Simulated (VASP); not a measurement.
Runs of VASP 6.6.1 on TePtSe. Symmetry: P3m1, No. 156, trigonal system. The conventional cell has a = 3.908 Å, b = 3.908 Å, c = 5.342 Å, α = 90.00°, β = 90.00°, γ = 120.00°. Pt (site symmetry 3m) is surrounded by 3 Se at 2.59 Å and 3 Te at 2.65 Å. Se (site symmetry 3m) is surrounded by 3 Pt at 2.59 Å. Te (site symmetry 3m) is surrounded by 3 Pt at 2.65 Å. The cell comes from a database or a generator and needn't be the stable form of this composition.

| spin | U | fixed moment (μB) | gap on the mesh (eV) | pressure (GPa) | moment (μB) | largest force (eV/Å) |
| --- | --- | --- | --- | --- | --- | --- |
| collinear, ferromagnetic start | Pt d U = 6 eV | - | none | -5.6 | 0.00 | 0.29 |
| off | Pt d U = 6 eV | - | none | -5.6 | - | 0.29 |
| collinear, random start | Pt d U = 6 eV | - | none | -5.6 | 0.00 | 0.29 |
| collinear, zero start | Pt d U = 7 eV | - | none | -6.4 | 0.00 | 0.38 |
| collinear, ferromagnetic start | Pt d U = 6 eV | 0 | - | -5.6 | 0.00 | 0.29 |
| collinear, ferromagnetic start | Pt d U = 7 eV | - | none | -6.4 | 0.00 | 0.38 |
| collinear, ferromagnetic start | Pt d U = 7 eV | 4 | - | 7.3 | 4.00 | (a) |

Alike in all rows: task single point; level PBEsol+U; potentials or basis VASP PAW PBE potentials, release 64 (Pt, Se, Te); cell as given; k mesh 6 × 6 × 4; cutoff (eV) 520; smearing gaussian 0.05 eV.

Question: Fill in the values left out.

Answer: (a) 0.97.

Caveats: the PAW data sets were made with another functional, which shifts forces and pressure a little; the total moment is fixed, so each spin has its own Fermi level (some runs); U without spin polarisation on a metal has little footing (some runs); the moment is held away from its start (some runs).

A k mesh can miss the band edges, and the runs leave out spin-orbit coupling on Pt, Se, Te.

A gap of «none» marks a metal or a gap under the smearing width.

Timing: 7 timed runs behind this (PBEsol+U single point; inputs of 3 atoms) took 18 to 55 s of wall time each (median 39 s), on one MPI rank of AMD EPYC 9R45 (Zen 5). Launch command: `mpirun -np 1 vasp_std > vasp.out`. The hosts were shared with other jobs.
